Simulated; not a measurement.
A relaxation computed with an electronic-structure code, from input to last step.

```yaml
crystal:
  lattice:
    - [-3.6986889297, 3.6986889297, 3.6986889297]
    - [3.6986889297, -3.6986889297, 3.6986889297]
    - [3.6986889297, 3.6986889297, -3.6986889297]
  atoms:
    - { symbol: Mn, position: [0.0, 0.0, 0.0] }
    - { symbol: Al, position: [0.3048508992, 0.1191529018, 0.8143020026] }
    - { symbol: Al, position: [0.6951491008, 0.8808470982, 0.1856979974] }
    - { symbol: Al, position: [0.6951491008, 0.5094511034, 0.8143020026] }
    - { symbol: Al, position: [0.3048508992, 0.4905488966, 0.1856979974] }
    - { symbol: Al, position: [0.1191529018, 0.8143020026, 0.3048508992] }
    - { symbol: Al, position: [0.8808470982, 0.1856979974, 0.6951491008] }
    - { symbol: Al, position: [0.5094511034, 0.8143020026, 0.6951491008] }
    - { symbol: Al, position: [0.4905488966, 0.1856979974, 0.3048508992] }
    - { symbol: Al, position: [0.8143020026, 0.3048508992, 0.1191529018] }
    - { symbol: Al, position: [0.1856979974, 0.6951491008, 0.8808470982] }
    - { symbol: Al, position: [0.8143020026, 0.6951491008, 0.5094511034] }
    - { symbol: Al, position: [0.1856979974, 0.3048508992, 0.4905488966] }
basis:
  ecutwfc: 420
kpoints:
  mp_grid: { grid: [8, 8, 8] }
hamiltonian:
  xc: pbe
scf:
  occupations: { method: gaussian, width: 0.1 }
output:
  forces: true
  stress: true
  eigenvalues: true
  write_density: true
  write_potential: true
  elf: true
  volumetric_format: npy
relax:
  adjacent_minimum: "off"
  f_tol: 0.01
  max_steps: 30
```

```bash
dft run input.yaml --threads 4 --pin off --max-ram 10240MiB --backend cpu --events-out ev --progress --plain --runs-dir out
```

The calculation used DFT PBE, scalar-relativistic, plane waves, PAW.

The volume is held at 0.97 times that of the relaxed cell.

Of 3 frames 3 are shown, positions in Å and forces in eV/Å; the SCF threshold varies from step to step.

```xyz
13
Lattice="-3.6987 3.6987 3.6987 3.6987 -3.6987 3.6987 3.6987 3.6987 -3.6987" Properties=species:S:1:pos:R:3:forces:R:3 pbc="T T T" step=1 free_energy_over_end_meV_per_atom=0.15
Mn    0.0000    0.0000    0.0000    0.0000    0.0000    0.0000
Al    2.3250    3.6987   -1.4436    0.0108    0.0000    0.0452
Al    1.3737    0.0000    5.1423   -0.0108    0.0000   -0.0452
Al    2.3250    3.6987    1.4436    0.0108    0.0000   -0.0452
Al    1.3737    0.0000    2.2551   -0.0108    0.0000    0.0452
Al    3.6987   -1.4436    2.3250    0.0000    0.0452    0.0108
Al    0.0000    5.1423    1.3737    0.0000   -0.0452   -0.0108
Al    3.6987    1.4436    2.3250    0.0000   -0.0452    0.0108
Al    0.0000    2.2551    1.3737    0.0000    0.0452   -0.0108
Al   -1.4436    2.3250    3.6987    0.0452    0.0108    0.0000
Al    5.1423    1.3737    0.0000   -0.0452   -0.0108    0.0000
Al    1.4436    2.3250    3.6987   -0.0452    0.0108    0.0000
Al    2.2551    1.3737    0.0000    0.0452   -0.0108    0.0000
13
Lattice="-3.6987 3.6987 3.6987 3.6987 -3.6987 3.6987 3.6987 3.6987 -3.6987" Properties=species:S:1:pos:R:3:forces:R:3 pbc="T T T" step=2 free_energy_over_end_meV_per_atom=0.00
Mn    0.0000    0.0000    0.0000    0.0000    0.0000    0.0000
Al    2.3288    3.6987   -1.4374    0.0061    0.0000   -0.0017
Al    1.3699    0.0000    5.1361   -0.0061    0.0000    0.0017
Al    2.3288    3.6987    1.4374    0.0061    0.0000    0.0017
Al    1.3699    0.0000    2.2613   -0.0061    0.0000   -0.0017
Al    3.6987   -1.4374    2.3288    0.0000   -0.0017    0.0061
Al    0.0000    5.1361    1.3699    0.0000    0.0017   -0.0061
Al    3.6987    1.4374    2.3288    0.0000    0.0017    0.0061
Al    0.0000    2.2613    1.3699    0.0000   -0.0017   -0.0061
Al   -1.4374    2.3288    3.6987   -0.0017    0.0061    0.0000
Al    5.1361    1.3699    0.0000    0.0017   -0.0061    0.0000
Al    1.4374    2.3288    3.6987    0.0017    0.0061    0.0000
Al    2.2613    1.3699    0.0000   -0.0017   -0.0061    0.0000
13
Lattice="-3.6987 3.6987 3.6987 3.6987 -3.6987 3.6987 3.6987 3.6987 -3.6987" Properties=species:S:1:pos:R:3:forces:R:3 pbc="T T T" step=3 free_energy_over_end_meV_per_atom=0.00
Mn    0.0000    0.0000    0.0000    0.0000    0.0000    0.0000
Al    2.3288    3.6987   -1.4374    0.0061    0.0000   -0.0017
Al    1.3699    0.0000    5.1361   -0.0061    0.0000    0.0017
Al    2.3288    3.6987    1.4374    0.0061    0.0000    0.0017
Al    1.3699    0.0000    2.2613   -0.0061    0.0000   -0.0017
Al    3.6987   -1.4374    2.3288    0.0000   -0.0017    0.0061
Al    0.0000    5.1361    1.3699    0.0000    0.0017   -0.0061
Al    3.6987    1.4374    2.3288    0.0000    0.0017    0.0061
Al    0.0000    2.2613    1.3699    0.0000   -0.0017   -0.0061
Al   -1.4374    2.3288    3.6987   -0.0017    0.0061    0.0000
Al    5.1361    1.3699    0.0000    0.0017   -0.0061    0.0000
Al    1.4374    2.3288    3.6987    0.0017    0.0061    0.0000
Al    2.2613    1.3699    0.0000   -0.0017   -0.0061    0.0000
```

The run took 24 s on 4 threads of Intel(R) Xeon(R) Processor @ 2.70GHz, on a shared host, peak memory 0.75 GiB.

Spin polarisation was left out, and a magnetic state may lie lower.